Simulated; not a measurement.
Input, command and steps of a relaxation.

```yaml
crystal:
  lattice:
    - [0.0, 2.7475, 3.04]
    - [2.59, 0.0, 3.04]
    - [2.59, 2.7475, 0.0]
  atoms:
    - { symbol: Tl, position: [0.0, 0.0, 0.0] }
    - { symbol: F, position: [0.5, 0.5, 0.5] }
basis:
  ecutwfc: 420
kpoints:
  mp_grid: { grid: [8, 8, 8] }
hamiltonian:
  xc: pbe
  dispersion: d3bj
scf:
  occupations: { method: gaussian, width: 0.02 }
output:
  forces: true
  stress: true
  eigenvalues: true
relax:
  adjacent_minimum: "off"
  f_tol: 0.005
  max_steps: 80
  cell: { stress_tol: 0.05 }
```

```bash
dft run input.yaml --threads 1 --pin off --max-ram 2560MiB --backend cpu --events-out ev --progress --plain --runs-dir out
```

Theory: DFT PBE+D3(BJ), scalar-relativistic, plane waves, PAW.

Of 14 frames 9 are shown, positions in Å and forces in eV/Å; the SCF threshold varies from step to step. Steps run on the plane waves of an earlier cell, with a Pulay correction in the pressure. The basis is chosen afresh for the last frame, the zero of the energies, and at times for earlier ones too; energy and pressure step there, also at an unchanged geometry. Here that happened at step 9 (-11 meV/atom, 0.7 GPa); the frames before carry an error of that size.

```xyz
2
Lattice="0.0000 2.7475 3.0400 2.5900 0.0000 3.0400 2.5900 2.7475 0.0000" Properties=species:S:1:pos:R:3:forces:R:3 pbc="T T T" step=1 free_energy_over_end_meV_per_atom=61.86 pressure_GPa=2.62
Tl    0.0000    0.0000    0.0000    0.0000    0.0000    0.0000
F     2.5900    2.7475    3.0400    0.0000    0.0000    0.0000
2
Lattice="0.0000 2.8109 2.9960 2.7163 0.0000 2.9960 2.7163 2.8109 0.0000" Properties=species:S:1:pos:R:3:forces:R:3 pbc="T T T" step=2 free_energy_over_end_meV_per_atom=28.30 pressure_GPa=2.72
Tl    0.0000    0.0000    0.0000    0.0000    0.0000    0.0000
F     2.7163    2.8109    2.9960    0.0000    0.0000    0.0000
2
Lattice="0.0000 2.8531 2.9896 2.7769 0.0000 2.9896 2.7769 2.8531 0.0000" Properties=species:S:1:pos:R:3:forces:R:3 pbc="T T T" step=4 free_energy_over_end_meV_per_atom=15.96 pressure_GPa=-0.85
Tl    0.0000    0.0000    0.0000    0.0000    0.0000    0.0000
F     2.7769    2.8531    2.9896    0.0000    0.0000    0.0000
2
Lattice="0.0000 2.8521 2.9462 2.7882 0.0000 2.9462 2.7882 2.8521 0.0000" Properties=species:S:1:pos:R:3:forces:R:3 pbc="T T T" step=5 free_energy_over_end_meV_per_atom=13.04 pressure_GPa=0.06
Tl    0.0000    0.0000    0.0000    0.0000    0.0000    0.0000
F     2.7882    2.8521    2.9462    0.0000    0.0000    0.0000
2
Lattice="0.0000 2.8603 2.9040 2.8135 0.0000 2.9040 2.8135 2.8603 0.0000" Properties=species:S:1:pos:R:3:forces:R:3 pbc="T T T" step=7 free_energy_over_end_meV_per_atom=11.98 pressure_GPa=-0.07
Tl    0.0000    0.0000    0.0000    0.0000    0.0000    0.0000
F     2.8135    2.8603    2.9040    0.0000    0.0000    0.0000
2
Lattice="0.0000 2.8600 2.9024 2.8138 0.0000 2.9024 2.8138 2.8600 0.0000" Properties=species:S:1:pos:R:3:forces:R:3 pbc="T T T" step=8 free_energy_over_end_meV_per_atom=11.95 pressure_GPa=0.00
Tl    0.0000    0.0000    0.0000    0.0000    0.0000    0.0000
F     2.8138    2.8600    2.9024    0.0000    0.0000    0.0000
2
Lattice="0.0000 2.8635 2.8705 2.8503 0.0000 2.8705 2.8503 2.8635 0.0000" Properties=species:S:1:pos:R:3:forces:R:3 pbc="T T T" step=10 free_energy_over_end_meV_per_atom=0.26 pressure_GPa=0.09
Tl    0.0000    0.0000    0.0000    0.0000    0.0000    0.0000
F     2.8503    2.8635    2.8705    0.0000    0.0000    0.0000
2
Lattice="0.0000 2.8628 2.8672 2.8563 0.0000 2.8672 2.8563 2.8628 0.0000" Properties=species:S:1:pos:R:3:forces:R:3 pbc="T T T" step=11 free_energy_over_end_meV_per_atom=0.26 pressure_GPa=0.00
Tl    0.0000    0.0000    0.0000    0.0000    0.0000    0.0000
F     2.8563    2.8628    2.8672    0.0000    0.0000    0.0000
2
Lattice="0.0000 2.8624 2.8631 2.8610 0.0000 2.8631 2.8610 2.8624 0.0000" Properties=species:S:1:pos:R:3:forces:R:3 pbc="T T T" step=14 free_energy_over_end_meV_per_atom=0.00 pressure_GPa=0.00
Tl    0.0000    0.0000    0.0000    0.0000    0.0000    0.0000
F     2.8610    2.8624    2.8631    0.0000    0.0000    0.0000
```

It took 38 s on 1 thread of Arm Neoverse V2, with other jobs on the host, peak memory 0.35 GiB.

Spin–orbit coupling is left out, which can shift energies with elements as heavy as these. An atom lies near a switch of its D3 coefficient C6 between reference coordination numbers, so the dispersion energy changes steeply there and can make or shift the minimum.